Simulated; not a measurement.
## Mo3S4: pressure against volume

Reference cell: an entry of the Crystallography Open Database (COD), ions relaxed with PBE at fixed cell.

```yaml
crystal:
  lattice:
    - [4.60000, 2.65581, 3.62667]
    - [-4.60000, 2.65581, 3.62667]
    - [0.00000, -5.31162, 3.62667]
  atoms:
    - { symbol: Mo, position: [0.21195, 0.40548, 0.55092] }
    - { symbol: Mo, position: [0.55092, 0.21195, 0.40548] }
    - { symbol: Mo, position: [0.40548, 0.55092, 0.21195] }
    - { symbol: Mo, position: [0.78805, 0.59452, 0.44908] }
    - { symbol: Mo, position: [0.44908, 0.78805, 0.59452] }
    - { symbol: Mo, position: [0.59452, 0.44908, 0.78805] }
    - { symbol: S, position: [0.21936, 0.21936, 0.21936] }
    - { symbol: S, position: [0.78064, 0.78064, 0.78064] }
    - { symbol: S, position: [0.38722, 0.13177, 0.73567] }
    - { symbol: S, position: [0.73567, 0.38722, 0.13177] }
    - { symbol: S, position: [0.13177, 0.73567, 0.38722] }
    - { symbol: S, position: [0.61278, 0.86823, 0.26433] }
    - { symbol: S, position: [0.26433, 0.61278, 0.86823] }
    - { symbol: S, position: [0.86823, 0.26433, 0.61278] }
```

Sites (sets of like atoms) are named by element and the number of their first atom in this list.

Method: Kohn–Sham DFT, PBE, plane waves and PAW, scalar-relativistic, 420 eV cutoff, Γ-centred 6×6×6 k-points, Fermi–Dirac smearing 0.05 eV.

The cell is scaled uniformly, and the ions relax again at each size.

```
V/V₀  pressure (GPa)
0.94             7.5
0.96             5.5
0.98             3.7
1.00               ?
1.02             0.5
1.04            -0.8
1.06            -1.8
```

(1) Estimate the row at V/V₀ = 1.00 and the bulk modulus.

## Answers

(1) pressure (GPa): 2.1. Worked: a parabola in ln(V/V₀) through the other 6 rows gives 2.0 GPa there. It crosses zero pressure at V/V₀ = 1.028, the equilibrium volume of this functional, where the bulk modulus is B = −dP/d ln V = 67 GPa. The shape of the cell is held, so in this non-cubic crystal both values are those of uniform scaling, and B is an upper bound to the hydrostatic one.

Run times: 7 timed runs behind this (inputs of 14 atoms) took 46 to 80 s of wall time each (median 66 s), on 4 threads of Intel Xeon Platinum 8259CL (Skylake/Cascade Lake). Launch command: `dft run input.yaml --threads 4 --pin off --max-ram 8192MiB --backend cpu --events-out ev --progress --plain --runs-dir out`. The hosts were shared with other jobs. The program was a development build.
